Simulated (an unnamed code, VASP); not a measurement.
## One calculation of GeSe, two programs

```
CELL_PARAMETERS angstrom
0.00000 2.82705 2.82705
2.82705 0.00000 2.82705
2.82705 2.82705 0.00000
ATOMIC_POSITIONS crystal
Se 0.50000 0.50000 0.50000
Ge 0.00000 0.00000 0.00000
```

Change from the starting cell: volume scaled by 1.02.

Alike in both runs: task single point; functional PBE; k mesh 8 × 8 × 8; occupations fermi-dirac, width 0.05 eV; no spin polarisation.

|  | VASP | unnamed code |
| --- | --- | --- |
| version | VASP 6.6.1 | unnamed code |
| potentials or method | VASP PAW PBE potentials, release 64 (Se, Ge_d), cutoff 520 eV | all-electron LAPW, scalar-relativistic |

```csv
,VASP,unnamed code,unnamed code less VASP
gap on the k mesh at the Fermi level (eV),0.07,0.07,-0.001
least direct gap on the mesh (eV),0.07,0.07,-0.001
pressure (GPa),0.3,0.3,-0.03
```

The unnamed code ran all-electron here, so the differences hold the error of VASP's frozen core and of both bases.

A k mesh can miss the band edges.

Cost of the runs:

- unnamed code: 7.4 s of wall time on 1 thread of an Intel Xeon Platinum 8488C (Sapphire Rapids), started by `dft run input.yaml --threads 1 --pin off --max-ram 2560MiB --backend cpu --events-out ev --progress --plain --runs-dir out`.

Each run was timed once on a shared host, so it is rough. A time includes anything else that the run computed. The unnamed code was a development build.
